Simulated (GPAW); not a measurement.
Write an ASE script for GPAW 26.7.0 that does the following.

```yaml
Task: relaxation of cell and atoms
Functional: BLYP
Potentials_or_basis: PAW data sets generated in the run's folder for this functional
Cutoff: 600 eV
Basis: pw
k_mesh: 8 × 8 × 8
Occupations: fermi-dirac, width 0.05 eV
Spin: no spin polarisation
Eigensolver: davidson
Maxiter: 150
Optimizer: BFGS
Fmax: 0.02 eV/Å
Max_steps: 60
Convergence: density=1e-05 forces=0.0001
```

The structure of InPd lies in POSCAR:

```
InPd
1.0
    3.2718847800      0.0000000000      0.0000000000
    0.0000000000      3.2718847800      0.0000000000
    0.0000000000      0.0000000000      3.2718847800
In Pd
1 1
Direct
    0.0000000000      0.0000000000      0.0000000000
    0.5000000000      0.5000000000      0.5000000000
```

The cell comes from a database or a generator and needn't be the stable form of this composition.

These files were run (other wordings do the same):

run.py

```python
from ase.filters import FrechetCellFilter
from ase.io import read, write
from ase.optimize import BFGS
from gpaw import GPAW, PW, setup_paths

setup_paths.insert(0, '.')

atoms = read('POSCAR')

calc = GPAW(mode=PW(600),
            xc='BLYP',
            kpts={'size': (8, 8, 8), 'gamma': True},
            occupations={'name': 'fermi-dirac', 'width': 0.05},
            nbands=26,
            convergence={'density': 1e-05, 'forces': 0.0001},
            eigensolver='davidson',
            maxiter=150,
            txt='gpaw.txt')
atoms.calc = calc
opt = BFGS(FrechetCellFilter(atoms), trajectory='relax.traj', logfile='-')
done = opt.run(fmax=0.02, steps=60)
calc.write('gs.gpw')
write('result.traj', atoms)
print('Converged:', done)
print('Cell:', atoms.cell.cellpar().round(4))
print('Volume:', round(atoms.get_volume(), 4))
print(atoms.get_scaled_positions().round(5))
```

Potentials or basis: PAW data sets generated in the run's folder for this functional, pw.

Launch:

```console
$ gpaw-setup -f BLYP In Pd
$ OMP_NUM_THREADS=1 python run.py
```

Results of the run:

```json
{
 "Relaxed volume": "19.46 Å³/atom",
 "Relaxed cell": "a = 3.389 Å, b = 3.389 Å, c = 3.389 Å, α = 90.00°, β = 90.00°, γ = 90.00°",
 "Space group after relaxing (to 0.05 Å)": "Pm-3m (No. 221)",
 "Energy gained by relaxing": "62.2 meV/atom",
 "Ionic steps": "4",
 "Pressure after relaxing": "0.1 GPa",
 "Band gap on the k mesh": "none (metal or under the smearing width)"
}
```

Caveat: the real-space grid changes only in steps as the cell moves.

Run time: 54 s on 1 thread of Arm Neoverse V2 (shared host), peak memory 0.22 GiB.
